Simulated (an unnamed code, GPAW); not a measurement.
Given: the input of a run of GPAW 26.7.0 (ASE script) on SiC (Moissanite 3C). 

Contents of run.py:

```python
from ase.dft.bandgap import bandgap
from ase.io import read, write
from ase.units import GPa
from gpaw import GPAW, PW

atoms = read('POSCAR')

calc = GPAW(mode=PW(800),
            xc='PBE',
            kpts={'size': (10, 10, 10), 'gamma': True},
            occupations={'name': 'methfessel-paxton', 'order': 0, 'width': 0.023},
            nbands=11,
            convergence={'density': 1e-05, 'energy': 1e-05},
            maxiter=150,
            txt='gpaw.txt')
atoms.calc = calc
energy = atoms.get_potential_energy()
forces = atoms.get_forces()
stress = atoms.get_stress()
calc.write('gs.gpw')
write('result.traj', atoms)
print(f'Energy: {energy:.6f} eV')
print('Forces (eV/A):')
print(forces.round(4))
print('Stress (GPa):', (stress / GPa).round(3))
print('Fermi level:', round(calc.get_fermi_level(), 4), 'eV')
print(f'Gap: {bandgap(calc)[0]:.4f} eV, direct: {bandgap(calc, direct=True)[0]:.4f} eV')
```

File POSCAR:

```
SiC
1.0
    0.0000000000      2.1790000000      2.1790000000
    2.1790000000      0.0000000000      2.1790000000
    2.1790000000      2.1790000000      0.0000000000
Si C
1 1
Direct
    0.0000000000      0.0000000000      0.0000000000
    0.7500000000      0.7500000000      0.7500000000
```

Potentials or basis: GPAW PAW data sets (gpaw-data 1.2.1), pw.

Run with:

```sh
$ OMP_NUM_THREADS=1 python run.py
```

Translate it to the unnamed code. Potentials or basis there: all-electron LAPW, scalar-relativistic.

As run (cutoffs and basis follow the program's own potentials, and thresholds, step limits or extra output files can differ):

File input.yaml:

```yaml
crystal:
  lattice:
    - [0.0, 2.179, 2.179]
    - [2.179, 0.0, 2.179]
    - [2.179, 2.179, 0.0]
  atoms:
    - { symbol: Si, position: [0.0, 0.0, 0.0] }
    - { symbol: C, position: [0.75, 0.75, 0.75] }
kpoints:
  mp_grid: { grid: [10, 10, 10] }
scf:
  occupations: { method: gaussian, width: 0.023 }
hamiltonian:
  xc: pbe
  pseudopotentials: { kind: all_electron, lapw: { basis_error: 0.001 } }
output:
  forces: true
  stress: true
  eigenvalues: true
```

Potentials or basis: all-electron LAPW, scalar-relativistic.

Command:

```bash
$ dft run input.yaml --threads 1 --pin off --max-ram 3072MiB --backend cpu --events-out ev --progress --plain --runs-dir out
```

Both were run:

|  | GPAW | unnamed code |
| --- | --- | --- |
| Pressure | 4.5 GPa | 3.3 GPa |

Where the unnamed code's input types no cutoff or centring, it takes its own default and a Γ-centred mesh.

Pressure is positive in compression.

Wall times with 2 atoms in the input: PBE single point in the unnamed code, 6.9 s on one thread of Intel Xeon Platinum 8375C (Ice Lake). The hosts were shared, and the unnamed code was a development build.
